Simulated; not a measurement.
Na2Se (started from an entry of an open crystallographic database), relaxed with r2SCAN, was run in a PAW code under altered settings. All numbers are computed, without spin polarisation but where a row says otherwise.

```
CELL_PARAMETERS angstrom
0.00000 3.39099 3.39099
3.39099 0.00000 3.39099
3.39099 3.39099 0.00000
ATOMIC_POSITIONS crystal
Na 0.25000 0.25000 0.25000
Na 0.75000 0.75000 0.75000
Se 0.00000 0.00000 0.00000
```

The base run's other keys:
```yaml
kpoints:
  mp_grid: { grid: [4, 4, 4] }
hamiltonian:
  xc: hse06
scf:
  occupations: { method: fixed }
  n_extra_bands: 4
```

It takes 12 iterations with 1471 plane waves at 420 eV and 8 k points, and leaves a mean stress of +0.23 GPa. The gap over this mesh is 3.004 eV.

Outcomes, with energy and stress as changes against the base:
```csv
setting,outcome,ΔF (meV/atom),Δ mean stress (GPa),gap on the mesh (eV),iterations
"PBE hybrid, exx coeff 0.75, omega 0.5 1/Å",converged,–,-0.5,3.500,17
scf.exx.max_outer_iter: 2,converged,0.0,0.0,3.004,14
"PBE hybrid, exx coeff 1.0, omega 0.1 1/Å",converged,–,-1.5,7.356,19
scf.occupations: cold 0.5,converged,0.0,0.0,3.004,18
scf.occupations: methfessel_paxton 0.001,converged,0.0,0.0,3.004,12
```
A dash marks a value that wasn't obtained or can't be compared. Stress is positive in compression.

- PBE hybrid, exx coeff 0.75, omega 0.5 1/Å. That is 75 % exact exchange, screened with ω = 0.5 1/Å, against HSE06's 25 % screened at 0.208 1/Å. The mean stress moves by -0.5 GPa and the gap on the mesh by +0.496 eV (to 3.500). Totals of different functionals aren't comparable.
- PBE hybrid, exx coeff 1.0, omega 0.1 1/Å. That is 100 % exact exchange, screened with ω = 0.1 1/Å, against HSE06's 25 % screened at 0.208 1/Å. The mean stress moves by -1.5 GPa and the gap on the mesh by +4.352 eV (to 7.356). Totals of different functionals aren't comparable. The program warns that on this mesh the truncation of the exchange isn't bounded, so part of the change can be an error of the mesh.

Within 1 meV an atom, 0.1 GPa and 0.005 eV of the base stay: scf.exx.max_outer_iter: 2; scf.occupations: cold 0.5; scf.occupations: methfessel_paxton 0.001.

The runs are scalar-relativistic, without spin-orbit coupling.

The stress of a hybrid is loosely converged in these runs.

The meshes of the hybrids are coarse, so their gaps aren't converged to the digits shown.

Timing: 6 timed runs behind this (inputs of 3 atoms) needed 17 to 26 s of wall time each (median 19 s), on 4 threads (processor not recorded). Among them: HSE06 single point, 17 s. Launch command: `dft run input.yaml --threads 4 --pin off --max-ram 3686MiB --backend cpu --events-out ev --progress --plain --runs-dir out`. The program was a development build.
